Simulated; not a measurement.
## CdTe: the change of force along direction and pressure with displacement

All results are calculated. All atoms of one element of a crystal moved along a line, all else fixed, by plane-wave density functional theory with PAW datasets, free energies less that of the undisturbed cell, pressure positive in compression; scalar-relativistic.

The cell before atoms are moved (space group P6_3mc, No. 186):
```
cell vectors (Å)
   4.6767     0.0000     0.0000
  -2.3384     4.0502     0.0000
   0.0000     0.0000     7.6655
atoms (fractions of the cell vectors)
Cd  0.33330  0.66670  0.00020
Cd  0.66670  0.33330  0.50020
Te  0.33330  0.66670  0.37480
Te  0.66670  0.33330  0.87480
```

Settings of every row: functional PBE; dispersion none; spin none; wave cutoff 420 eV; k mesh 6x6x4; occupations gaussian; smearing width 0.05 eV; k shift 0x0x0; start relaxed; moved element Te; direction -0.81584, -0.47102, 0.33548 Cartesian unit vector.

Limits: no spin-orbit coupling, which can matter with elements this heavy; the cell comes from a prototype or a list of computed structures and needn't be the stable phase.

| row | displacement (Å) | force along direction (eV/Å summed over the moved atoms) | pressure (GPa) | energy change (eV a cell) |
| --- | --- | --- | --- | --- |
| 1 | -0.1 | 0.7044 | 0.087 | 0.036 |
| 2 | -0.05 | 0.364 | 0.003 | 0.0092 |
| 3 | 0 | ? | ? | ? |
| 4 | 0.025 | -0.192 | -0.014 | 0.0024 |
| 5 | 0.075 | -0.6002 | 0.056 | 0.022 |
| 6 | 0.1 | -0.8175 | 0.116 | 0.0397 |

Question: what force along direction and pressure should row 3 give?

Worked fit of force along direction. Take t = displacement, in Å. The shown rows have t = -0.1, -0.05, 0.025, 0.075, 0.1. Least squares give force along direction = 0.0004 − 7.5982 × t − 5.683 × t² eV/Å summed over the moved atoms; a straight line predicts inner rows, each left out in turn, worse (root mean square 0.026 against 0.0029 eV/Å summed over the moved atoms). The rows lie off it by 0.0010, -0.0021, 0.0011, 0.0012, -0.0012 (root mean square 0.0014 eV/Å summed over the moved atoms). The withheld row has t = 0, so the fit gives 0.0004 − 7.5982 × (0) − 5.683 × (0)² = 0.0004 eV/Å summed over the moved atoms.

The calculation gave 0.0001 eV/Å summed over the moved atoms. The fit lies 0.0003 eV/Å summed over the moved atoms (300 % of the value, 0.02 % of the column's range) above it; its largest miss of a shown row is 0.0021 eV/Å summed over the moved atoms.

Worked fit of pressure. Take t = displacement, in Å. The shown rows have t = -0.1, -0.05, 0.025, 0.075, 0.1. Least squares give pressure = −0.0238 + 0.135 × t + 12.53 × t² GPa; a straight line predicts inner rows, each left out in turn, worse (root mean square 0.058 against 0.0031 GPa). The rows lie off it by -0.001, 0.002, -0.001, -0.001, 0.001. The withheld row has t = 0, so the fit gives −0.0238 + 0.135 × (0) + 12.53 × (0)² = -0.024 GPa.

The calculation gave -0.024 GPa. The fit meets it to the printed digit.

The other values of row 3: energy change 0 eV a cell.
